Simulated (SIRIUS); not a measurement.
Runs of SIRIUS 7.12.0 on HfS2. The structure is trigonal, space group P-3m1 (No. 164). Conventional cell: a = 3.640 Å, b = 3.640 Å, c = 6.056 Å, α = 90.00°, β = 90.00°, γ = 120.00°. Around Hf (site symmetry -3m) lie 6 S at 2.54 Å. Around S (site symmetry 3m) lie 3 Hf at 2.54 Å. The cell is a database's computed one.

```csv
potentials or basis,valence relativity,core relativity,gap on the mesh (eV),largest force (eV/Å)
"all-electron FP-LAPW, apw+lo standard",iora,-,1.20,0.21
"all-electron FP-LAPW (ZORA valence), apw+lo standard",zora,-,1.20,0.21
"all-electron FP-LAPW (no relativity for the valence, core without relativity), apw+lo standard",none,none,1.02,(a)
"all-electron FP-LAPW (Koelling-Harmon valence), apw+lo standard",koelling_harmon,-,1.20,0.21
```

Alike in all rows: task band structure; level PBE; no spin polarisation; cell as given; k mesh 8 × 8 × 5; cutoff (eV) 180; smearing fermi-dirac 0.05 eV.

Fill in the values left out.

(a) 0.56.

Caveats: spin-orbit coupling is left out, which moves the levels of the heavy elements; relativity is left out for the valence states, which matters for the heavier elements (some runs); relativity is left out for the core states (some runs).

A k mesh can miss the band edges, and the runs leave out spin-orbit coupling on Hf.

A gap of «none» marks a metal or a gap under the smearing width.

Run times: 4 timed runs behind this (PBE band structure; inputs of 3 atoms) took 3.5 to 4.7 min of wall time each, on one thread of Arm Neoverse V1. The hosts were shared with other jobs, which can slow a run.
